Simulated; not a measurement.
# LaAg (Pm-3m): reference runs

Reference runs on LaAg: the cell as given and a disturbed copy, and energy against volume gives the equilibrium volume and stiffness.

All numbers are computed with an electronic-structure code; they aren't measurements. Logs are shortened: lines on timing, memory, paths and dates and some standing lists are left out, and cuts for length are marked.

## (1) Starting point

The structure is cubic, space group Pm-3m (No. 221). Conventional cell: a = 3.760 Å, b = 3.760 Å, c = 3.760 Å, α = 90.00°, β = 90.00°, γ = 90.00°. La (site symmetry m-3m) has 8 Ag at 3.26 Å as nearest neighbours. Ag (site symmetry m-3m) has 8 La at 3.26 Å as nearest neighbours.

## (2) Single point, PBE

Contents of input.yaml:

```yaml
crystal:
  lattice:
    - [3.76, 0.0, 0.0]
    - [0.0, 3.76, 0.0]
    - [0.0, 0.0, 3.76]
  atoms:
    - { symbol: La, position: [0.5, 0.5, 0.5] }
    - { symbol: Ag, position: [0.0, 0.0, 0.0] }
hamiltonian:
  xc: pbe
  pseudopotentials: { kind: paw }
kpoints:
  mp_grid: { grid: [7, 7, 7] }
scf:
  occupations: { method: fermi_dirac, width: 0.05 }
output:
  forces: true
  stress: true
  eigenvalues: true
```

Potentials or basis: built-in PAW.

The run is started by

```sh
$ dft run input.yaml --threads 2 --pin off --max-ram 5120MiB --backend cpu --events-out ev --progress --plain --runs-dir out
```

Output:

```text
Warning: RAYON_NUM_THREADS=2 ignored (pool sized by the plan → 2); use --threads N
Engine: dft, x86_64-unknown-linux-gnu
Pseudopotentials: kind: paw
Pseudopotential: La, paw, valence charge 11, recommended cutoff 420 eV (normal), La.paw
Pseudopotential: Ag, paw, valence charge 19, recommended cutoff 420 eV (normal), Ag.paw
Functional definition: PBE
  parameter kappa = 0.804
  parameter beta = 0.06672455060314922
  exchange = pbe_x(kappa = kappa, mu = beta*pi^2/3)
  correlation = pbe_c(beta = beta)
Crystal: 2 atoms, lattice volume = 53.157 Å³
Basis set: ecut = 420 eV, 1021 PW (Γ), exchange–correlation on 54×54×54 points (8 copies of the dense FFT grid, shifted against one another)
Bands: 19, of which v1, the nominal top of the filled ones, is band 15 counted from 1 (14 counted from 0)
Symmetry: 48 space group operations
Space group: Pm-3m (ITA 221), of the structure as read, at distance tolerance 3.8e-5 Å
k-points: 20 of 343
Non-local potential: La, projectors of the file, l = 0: 3, l = 1: 2, l = 2: 2, l = 3: 3
Non-local potential: Ag, projectors of the file, l = 0: 3, l = 1: 2, l = 2: 2, l = 3: 1
PAW form: soft (Blöchl's): semilocal exchange-correlation on the pseudo side does not see the compensation charge
PAW one-centre angular grid: La, 590 points (default); XC on 64 Gauss nodes
PAW one-centre angular grid: Ag, 590 points (default); XC on 64 Gauss nodes
Initial density: superposition of atomic densities (neutral atoms: chi_scale 0, normalization atom), corrected by the library's trained network
Initial wavefunctions: pseudopotential atomic-orbital guess
Functional: x = pbe(κ = 0.804, μ = 0.2195149727645171), c = pbe(β = 0.06672455060314922)
SCF iter   1: F=—  HF=-13841.147802 eV  |F-HF|=—  |Δ(HF+E_count)|=         —  Δρ=1.27e-3  dr2=1.05e-3  ethr=1.77e-3  ⟨swp⟩=3.4  Hψ=1444  notcnv=0
preconditioner: auto → Kerker (q_TF=auto, 2.480 Å⁻¹)  [metal: Δε(μ)=0.090 eV  Ē_g=8.938 eV  σ=0.050 eV  W_gap=0.42  n_scr=18 (ndim 8)  ℏωp=22.8 eV  f_vac=0.000  D(μ)=2.36/eV (n_scr^D=18)]
SCF iter   2: F=—  HF=-13841.147837 eV  |F-HF|=—  |Δ(HF+E_count)|=   3.47e-5  Δρ=8.45e-4  dr2=4.76e-4  ethr=3.52e-6  ⟨swp⟩=2.9  Hψ=851  notcnv=0
SCF iter   3: F=—  HF=-13841.147812 eV  |F-HF|=—  |Δ(HF+E_count)|=   2.52e-5  Δρ=1.69e-4  dr2=1.25e-5  ethr=1.59e-6  ⟨swp⟩=2.9  Hψ=696  notcnv=0
SCF iter   4: F=—  HF=-13841.147806 eV  |F-HF|=—  |Δ(HF+E_count)|=   6.07e-6  Δρ=6.39e-5  dr2=1.87e-6  ethr=4.18e-8  ⟨swp⟩=2.0  Hψ=662  notcnv=0
SCF iter   5: F=—  HF=-13841.147806 eV  |F-HF|=—  |Δ(HF+E_count)|=   3.06e-7  Δρ=2.27e-5  dr2=2.29e-7  ethr=6.23e-9  ⟨swp⟩=2.4  Hψ=657  notcnv=0
SCF iter   6: F=-13841.147806 eV  HF=-13841.147806 eV  |F-HF|=3.01e-9  |Δ(HF+E_count)|=   1.33e-8  Δρ=3.57e-6  dr2=5.40e-9  ethr=3.33e-10  ⟨swp⟩=6.8  Hψ=1706  notcnv=0
SCF 1 converged in 6 iterations: F = -13841.147806 eV  dr2 = 5.40e-9
SCF converged after 6 iterations
Free energy (F): -13841.147806 eV
Harris-Foulkes:  -13841.147806 eV  (|F-HF|=3.01e-9)
Internal energy: -13841.127253 eV  (E = F + TS)
E sigma→0 (E₀):  -13841.137530 eV
Entropy (-TS):   -0.020553 eV (-10.276 meV/atom)
Fermi energy:    13.577953 eV
--- Per-component energies (eV) ---
  E_band       = -336.078079
  E_kinetic    = 720.262045
  E_local      = -3291.443458  (includes V_loc(G=0)·N_el)
  E_nonlocal   = 173.382264
  E_hartree    = 1459.311618
  E_xc         = -324.947574
  E_vxc        = -383.403444  (∫ρ·V_xc dr)
  E_paw        = -9317.117501  (= ΣΔE_a)
  E_vpaw       = -473.499987  (= ΣTr[D̂ρ^β])
  E_aug_tail   = 0.000308  (compensation charges beyond the density's cutoff)
  E_ewald      = -3260.574955
  E_smearing   = -0.020553  (= −TS)
  E_closure    = -0.000000  (closes the sum)
  Σ components = -13841.147806   (vs F -13841.147806, Δ=0.00e0)
--- Forces (eV/Å), atoms counted from 1 ---
  atom   1  La    -0.00000000    -0.00000000     0.00000000
  atom   2  Ag     0.00000000     0.00000000    -0.00000000
  max |Σ_I F_I| component: 3.16e-30 eV/Å
--- Stress (GPa, compression-positive) ---
        3.143083      -0.000000      -0.000000
       -0.000000       3.143083       0.000000
       -0.000000      -0.000000       3.143083
  P = ⅓ Tr σ = 3.1431 GPa (31.431 kbar)
--- Band table (eV; the first three rows and the last of 20) ---
  k-point 0: bands = ["-78.9109", "-42.3654", "-42.3654", "-42.3654", "-19.5214", "-2.8869", "-2.8869", "-2.8869", "8.1626", "8.1626", "8.2535", "8.8260", "8.8260", "8.8260", "13.7086", "13.7086", "15.1075", "15.1075", "15.1075"]
  k-point 1: bands = ["-78.9109", "-42.3660", "-42.3654", "-42.3654", "-19.5089", "-3.0511", "-2.8760", "-2.8760", "8.2068", "8.2946", "8.6001", "8.8215", "8.8215", "8.8360", "13.6543", "13.8560", "14.9902", "15.1001", "15.1001"]
  k-point 2: bands = ["-78.9108", "-42.3671", "-42.3653", "-42.3653", "-19.4806", "-3.3965", "-2.8513", "-2.8513", "8.3105", "8.5875", "8.8152", "8.8152", "8.8586", "9.5032", "13.5244", "13.6251", "14.8910", "15.0567", "15.0567"]
  k-point 19: bands = ["-78.9107", "-42.3676", "-42.3676", "-42.3676", "-19.3409", "-3.4349", "-3.4344", "-3.4344", "8.6637", "8.7498", "8.7498", "9.1561", "9.1561", "11.5212", "12.0361", "12.0361", "14.1174", "15.1403", "15.1403"]
```

Wall time 1.3 s (2 threads of Intel Xeon at 2.70GHz, shared host); peak memory 0.35 GiB.

Results:

| Item | Value |
| --- | --- |
| Free energy | -13841.1478 eV |
| Pressure | 3.1 GPa |
| Band gap on the k mesh | none (metal or under the smearing width) |

Levels at points of the mesh, in eV from the Fermi level:
```
           k point  band 13  band 14  band 15  band 16  band 17  band 18
(0.00, 0.00, 0.00)    -4.75    -4.75     0.13     0.13     1.53     1.53
```

Spin-orbit coupling is left out, which matters for the levels of La.

## (3) Single point, PBE (atoms moved at random, drawn with an rms of 0.05 Å)

Edit input.yaml of step 2 so:

```diff
@@ -6,4 +6,4 @@
   atoms:
-    - { symbol: La, position: [0.5, 0.5, 0.5] }
-    - { symbol: Ag, position: [0.0, 0.0, 0.0] }
+    - { symbol: La, position: [0.494459, 0.48758, 0.491578] }
+    - { symbol: Ag, position: [0.002046, 0.005606, 0.004896] }
 hamiltonian:
@@ -19 +19,5 @@
   eigenvalues: true
+  write_density: true
+  write_potential: true
+  elf: true
+  volumetric_format: npy
```

Potentials or basis: built-in PAW.

The run is started by

```sh
$ dft run input.yaml --threads 2 --pin off --max-ram 5120MiB --backend cpu --events-out ev --progress --plain --runs-dir out
```

It took 12 s on 2 threads of Intel Xeon at 2.70GHz, shared host; peak memory 0.52 GiB.

It converged, with:

```
Free energy            : -13841.1379 eV
Pressure               : 3.2 GPa
Largest force          : 0.225 eV/Å
Band gap on the k mesh : none (metal or under the smearing width)
```

Forces in eV/Å, atoms in the order of the input:
```
La   0.073  0.171  0.127
Ag  -0.073 -0.171 -0.127
```

Stress tensor (GPa, compression positive):
```
3.27 0.05 0.04
0.05 3.23 0.09
0.04 0.09 3.25
```

Levels at points of the mesh, in eV from the Fermi level:
| k point | band 12 | band 13 | band 14 | band 15 | band 16 | band 17 | band 18 | band 19 |
| --- | --- | --- | --- | --- | --- | --- | --- | --- |
| (0.00, 0.00, 0.00) | -4.76 | -4.76 | -4.76 | 0.12 | 0.13 | 1.53 | 1.54 | 1.54 |

The run has no spin-orbit coupling, so splittings on La are missing.

## (4) Single point, PBE, 24.98 Å³/atom (volume scaled by 0.94)

Contents of input.yaml:

```yaml
crystal:
  lattice:
    - [3.6832437688, 0.0, 0.0]
    - [0.0, 3.6832437688, 0.0]
    - [0.0, 0.0, 3.6832437688]
  atoms:
    - { symbol: La, position: [0.5, 0.5, 0.5] }
    - { symbol: Ag, position: [0.0, 0.0, 0.0] }
hamiltonian:
  xc: pbe
  pseudopotentials: { kind: paw }
kpoints:
  mp_grid: { grid: [7, 7, 7] }
scf:
  occupations: { method: fermi_dirac, width: 0.05 }
output:
  forces: true
  stress: true
  eigenvalues: true
```

The run is started by

```sh
$ dft run input.yaml --threads 2 --pin off --max-ram 5120MiB --backend cpu --events-out ev --progress --plain --runs-dir out
```

Run time: 1.4 s. Hardware: 2 threads of Intel Xeon at 2.70GHz, shared host; peak memory 0.35 GiB.

The run converged. Its results:

```
Free energy            : -13841.0434 eV
Pressure               : 7.6 GPa
Band gap on the k mesh : none (metal or under the smearing width)
```

## (5) Single point, PBE, 25.52 Å³/atom (volume scaled by 0.96)

Edit input.yaml of step 4 so:

```diff
@@ -2,5 +2,5 @@
   lattice:
-    - [3.6832437688, 0.0, 0.0]
-    - [0.0, 3.6832437688, 0.0]
-    - [0.0, 0.0, 3.6832437688]
+    - [3.7091829598, 0.0, 0.0]
+    - [0.0, 3.7091829598, 0.0]
+    - [0.0, 0.0, 3.7091829598]
   atoms:
```

The run is started by

```sh
$ dft run input.yaml --threads 2 --pin off --max-ram 5120MiB --backend cpu --events-out ev --progress --plain --runs-dir out
```

Run time: 1.2 s. Hardware: 2 threads of Intel Xeon at 2.70GHz, shared host; peak memory 0.35 GiB.

Results (log left out):

* Free energy: -13841.0881 eV
* Pressure: 5.9 GPa
* Band gap on the k mesh: none (metal or under the smearing width)

## (6) Single point, PBE, 26.05 Å³/atom (volume scaled by 0.98)

Edit input.yaml of step 5 so:

```diff
@@ -2,5 +2,5 @@
   lattice:
-    - [3.7091829598, 0.0, 0.0]
-    - [0.0, 3.7091829598, 0.0]
-    - [0.0, 0.0, 3.7091829598]
+    - [3.7347643403, 0.0, 0.0]
+    - [0.0, 3.7347643403, 0.0]
+    - [0.0, 0.0, 3.7347643403]
   atoms:
@@ -19 +19,5 @@
   eigenvalues: true
+  write_density: true
+  write_potential: true
+  elf: true
+  volumetric_format: npy
```

Potentials or basis: built-in PAW.

The run is started by

```sh
$ dft run input.yaml --threads 2 --pin off --max-ram 5120MiB --backend cpu --events-out ev --progress --plain --runs-dir out
```

Output:

```text
Warning: RAYON_NUM_THREADS=2 ignored (pool sized by the plan → 2); use --threads N
[... 9 set-up lines as earlier in the session ...]
Crystal: 2 atoms, lattice volume = 52.094 Å³
Basis set: ecut = 420 eV, 1021 PW (Γ), exchange–correlation on 50×50×50 points (8 copies of the dense FFT grid, shifted against one another)
Bands: 19, of which v1, the nominal top of the filled ones, is band 15 counted from 1 (14 counted from 0)
[... 1 set-up line as earlier in the session ...]
Space group: Pm-3m (ITA 221), of the structure as read, at distance tolerance 3.7e-5 Å
k-points: 20 of 343
[... 8 set-up lines as earlier in the session ...]
SCF iter   1: F=—  HF=-13841.122510 eV  |F-HF|=—  |Δ(HF+E_count)|=         —  Δρ=1.24e-3  dr2=8.54e-4  ethr=1.77e-3  ⟨swp⟩=3.5  Hψ=1418  notcnv=0
preconditioner: auto → Resta (q_TF=auto, 2.489 Å⁻¹)  ε∞=7.5  [insulator: Δε(μ)=0.133 eV  Ē_g=8.993 eV  σ=0.050 eV  W_gap=0.58  n_scr=18 (ndim 8)  ℏωp=23.0 eV  f_vac=0.000  D(μ)=2.27/eV (n_scr^D=18)  ε∞_Penn≈7.5]
SCF iter   2: F=—  HF=-13841.122692 eV  |F-HF|=—  |Δ(HF+E_count)|=   1.81e-4  Δρ=7.88e-4  dr2=3.08e-4  ethr=2.85e-6  ⟨swp⟩=2.9  Hψ=866  notcnv=0
SCF iter   3: F=—  HF=-13841.122727 eV  |F-HF|=—  |Δ(HF+E_count)|=   3.51e-5  Δρ=2.52e-4  dr2=2.71e-5  ethr=1.03e-6  ⟨swp⟩=2.9  Hψ=712  notcnv=0
SCF iter   4: F=—  HF=-13841.122607 eV  |F-HF|=—  |Δ(HF+E_count)|=   1.20e-4  Δρ=6.96e-5  dr2=2.44e-6  ethr=9.04e-8  ⟨swp⟩=2.1  Hψ=643  notcnv=0
SCF iter   5: F=—  HF=-13841.122608 eV  |F-HF|=—  |Δ(HF+E_count)|=   7.92e-7  Δρ=2.57e-5  dr2=2.84e-7  ethr=8.14e-9  ⟨swp⟩=2.0  Hψ=567  notcnv=0
SCF iter   6: F=-13841.122608 eV  HF=-13841.122608 eV  |F-HF|=2.42e-9  |Δ(HF+E_count)|=   3.23e-8  Δρ=4.14e-6  dr2=6.25e-9  ethr=3.33e-10  ⟨swp⟩=9.0  Hψ=2502  notcnv=0
SCF 1 converged in 6 iterations: F = -13841.122608 eV  dr2 = 6.25e-9
SCF converged after 6 iterations
Free energy (F): -13841.122608 eV
Harris-Foulkes:  -13841.122608 eV  (|F-HF|=2.42e-9)
Internal energy: -13841.102525 eV  (E = F + TS)
E sigma→0 (E₀):  -13841.112566 eV
Entropy (-TS):   -0.020083 eV (-10.041 meV/atom)
Fermi energy:    13.911666 eV
--- Per-component energies (eV) ---
  E_band       = -327.010444
  E_kinetic    = 721.011471
  E_local      = -3256.858599  (includes V_loc(G=0)·N_el)
  E_nonlocal   = 173.311830
  E_hartree    = 1446.409655
  E_xc         = -325.298309
  E_vxc        = -383.883519  (∫ρ·V_xc dr)
  E_paw        = -9317.072346  (= ΣΔE_a)
  E_vpaw       = -473.408730  (= ΣTr[D̂ρ^β])
  E_aug_tail   = 0.000308  (compensation charges beyond the density's cutoff)
  E_ewald      = -3282.606535
  E_smearing   = -0.020083  (= −TS)
  E_closure    = 0.000000  (closes the sum)
  Σ components = -13841.122608   (vs F -13841.122608, Δ=0.00e0)
--- Forces (eV/Å), atoms counted from 1 ---
  atom   1  La     0.00000000     0.00000000    -0.00000000
  atom   2  Ag    -0.00000000     0.00000000     0.00000000
  max |Σ_I F_I| component: 5.72e-30 eV/Å
--- Stress (GPa, compression-positive) ---
        4.471535       0.000000      -0.000000
        0.000000       4.471535      -0.000000
        0.000000       0.000000       4.471535
  P = ⅓ Tr σ = 4.4715 GPa (44.715 kbar)
--- Band table (eV; the first three rows and the last of 20) ---
  k-point 0: bands = ["-78.6359", "-42.0904", "-42.0904", "-42.0904", "-19.1509", "-2.5045", "-2.5045", "-2.5045", "8.4037", "8.4037", "8.5332", "9.0982", "9.0982", "9.0982", "14.0403", "14.0403", "15.4885", "15.4885", "15.4885"]
  k-point 1: bands = ["-78.6359", "-42.0910", "-42.0904", "-42.0904", "-19.1373", "-2.6805", "-2.4930", "-2.4930", "8.4498", "8.5426", "8.8892", "9.0944", "9.0944", "9.1085", "13.9810", "14.1963", "15.3661", "15.4788", "15.4788"]
  k-point 2: bands = ["-78.6358", "-42.0923", "-42.0903", "-42.0903", "-19.1065", "-3.0493", "-2.4671", "-2.4671", "8.5579", "8.8516", "9.0900", "9.0900", "9.1319", "9.8088", "13.8395", "13.9822", "15.2605", "15.4239", "15.4239"]
  k-point 19: bands = ["-78.6356", "-42.0928", "-42.0928", "-42.0928", "-18.9546", "-3.0878", "-3.0876", "-3.0876", "8.9390", "9.0310", "9.0310", "9.4392", "9.4392", "11.8025", "12.3157", "12.3157", "14.4604", "15.5239", "15.5239"]
```

rho_z.tsv:

```text
# z_ang	rho[e/angstrom^3]
# format = dft-planar-average/11
# lattice	3.734764340	0.000000000	0.000000000
# lattice	0.000000000	3.734764340	0.000000000
# lattice	0.000000000	0.000000000	3.734764340
# sites	2
# site	57	1.867382170	1.867382170	1.867382170
# site	47	0.000000000	0.000000000	0.000000000
0.000000	1.407335e0
0.149391	1.305851e0
0.298781	1.048192e0
0.448172	7.398389e-1
0.597562	4.812418e-1
0.746953	3.261008e-1
[... 17 lines left out ...]
3.435983	1.048192e0
3.585374	1.305851e0
```

It took 1.6 s on 2 threads of Intel Xeon at 2.70GHz, shared host; peak memory 0.36 GiB.

What came out:

```
Free energy            : -13841.1226 eV
Pressure               : 4.5 GPa
Band gap on the k mesh : none (metal or under the smearing width)
```

## (7) Single point, PBE, 26.58 Å³/atom

Contents of input.yaml:

```yaml
crystal:
  lattice:
    - [3.76, 0.0, 0.0]
    - [0.0, 3.76, 0.0]
    - [0.0, 0.0, 3.76]
  atoms:
    - { symbol: La, position: [0.5, 0.5, 0.5] }
    - { symbol: Ag, position: [0.0, 0.0, 0.0] }
hamiltonian:
  xc: pbe
  pseudopotentials: { kind: paw }
kpoints:
  mp_grid: { grid: [7, 7, 7] }
scf:
  occupations: { method: fermi_dirac, width: 0.05 }
output:
  forces: true
  stress: true
  eigenvalues: true
```

The run is started by

```sh
$ dft run input.yaml --threads 2 --pin off --max-ram 5120MiB --backend cpu --events-out ev --progress --plain --runs-dir out
```

Wall time 1.2 s (2 threads of Intel Xeon at 2.70GHz, shared host); peak memory 0.35 GiB.

It converged, with:

| Item | Value |
| --- | --- |
| Free energy | -13841.1478 eV |
| Pressure | 3.1 GPa |
| Band gap on the k mesh | none (metal or under the smearing width) |

## (8) Single point, PBE, 27.11 Å³/atom (volume scaled by 1.02)

Edit input.yaml of step 7 so:

```diff
@@ -2,5 +2,5 @@
   lattice:
-    - [3.76, 0.0, 0.0]
-    - [0.0, 3.76, 0.0]
-    - [0.0, 0.0, 3.76]
+    - [3.7849013879, 0.0, 0.0]
+    - [0.0, 3.7849013879, 0.0]
+    - [0.0, 0.0, 3.7849013879]
   atoms:
```

The run is started by

```sh
$ dft run input.yaml --threads 2 --pin off --max-ram 5120MiB --backend cpu --events-out ev --progress --plain --runs-dir out
```

Run time: 1.2 s. Hardware: 2 threads of Intel Xeon at 2.70GHz, shared host; peak memory 0.36 GiB.

Results (log left out):

```yaml
Free_energy: -13841.1646 eV
Pressure: 1.9 GPa
Band_gap_on_the_k_mesh: none (metal or under the smearing width)
```

## (9) Single point, PBE, 27.64 Å³/atom (volume scaled by 1.04)

Edit input.yaml of step 8 so:

```diff
@@ -2,5 +2,5 @@
   lattice:
-    - [3.7849013879, 0.0, 0.0]
-    - [0.0, 3.7849013879, 0.0]
-    - [0.0, 0.0, 3.7849013879]
+    - [3.8094793584, 0.0, 0.0]
+    - [0.0, 3.8094793584, 0.0]
+    - [0.0, 0.0, 3.8094793584]
   atoms:
@@ -19 +19,5 @@
   eigenvalues: true
+  write_density: true
+  write_potential: true
+  elf: true
+  volumetric_format: npy
```

Potentials or basis: built-in PAW.

The run is started by

```sh
$ dft run input.yaml --threads 2 --pin off --max-ram 5120MiB --backend cpu --events-out ev --progress --plain --runs-dir out
```

It took 1.2 s on 2 threads of Intel Xeon at 2.70GHz, shared host; peak memory 0.36 GiB.

The run converged. Its results:

```
Free energy            : -13841.1738 eV
Pressure               : 0.9 GPa
Band gap on the k mesh : none (metal or under the smearing width)
```

## (10) Single point, PBE, 28.17 Å³/atom (volume scaled by 1.06)

Contents of input.yaml:

```yaml
crystal:
  lattice:
    - [3.8337442123, 0.0, 0.0]
    - [0.0, 3.8337442123, 0.0]
    - [0.0, 0.0, 3.8337442123]
  atoms:
    - { symbol: La, position: [0.5, 0.5, 0.5] }
    - { symbol: Ag, position: [0.0, 0.0, 0.0] }
hamiltonian:
  xc: pbe
  pseudopotentials: { kind: paw }
kpoints:
  mp_grid: { grid: [7, 7, 7] }
scf:
  occupations: { method: fermi_dirac, width: 0.05 }
output:
  forces: true
  stress: true
  eigenvalues: true
```

The run is started by

```sh
$ dft run input.yaml --threads 2 --pin off --max-ram 5120MiB --backend cpu --events-out ev --progress --plain --runs-dir out
```

Run time: 1.2 s. Hardware: 2 threads of Intel Xeon at 2.70GHz, shared host; peak memory 0.36 GiB.

It converged, with:

- Free energy: -13841.1763 eV
- Pressure: -0.1 GPa
- Band gap on the k mesh: none (metal or under the smearing width)

## (11) Equation of state, PBE

Potentials or basis: built-in PAW.

No new run: the results of the series are fitted here.

What came out:

| Property | Result |
| --- | --- |
| Equilibrium volume | 28.10 Å³/atom (rough: see the caveat) |
| Bulk modulus | 50 GPa (rough) |

Energy against volume, from the lowest point:
| volume (Å³/atom) | energy (meV/atom) |
| --- | --- |
| 24.984 | 66.43 |
| 25.516 | 44.05 |
| 26.047 | 26.82 |
| 26.579 | 14.22 |
| 27.110 | 5.82 |
| 27.642 | 1.20 |
| 28.173 | 0.00 |

Caveat: the minimum lies near or beyond the end of the volumes run. Spin-orbit coupling is left out, which matters for the levels of La.

## (12) Overview

| task | cell | gap on the mesh (eV) | pressure (GPa) |
| --- | --- | --- | --- |
| single point | as given | none | 3.1 |
| single point | atoms moved at random, drawn with an rms of 0.05 Å | none | 3.2 |
| equation of state | as given | - | - |

Alike in all rows: level PBE; potentials or basis built-in PAW; no spin polarisation; k mesh 7 × 7 × 7; cutoff (eV) 420; smearing fermi-dirac 0.05 eV.

Caveats: the minimum lies near or beyond the end of the volumes run (some runs).

Absolute energies hang on the potentials; compare differences alone.
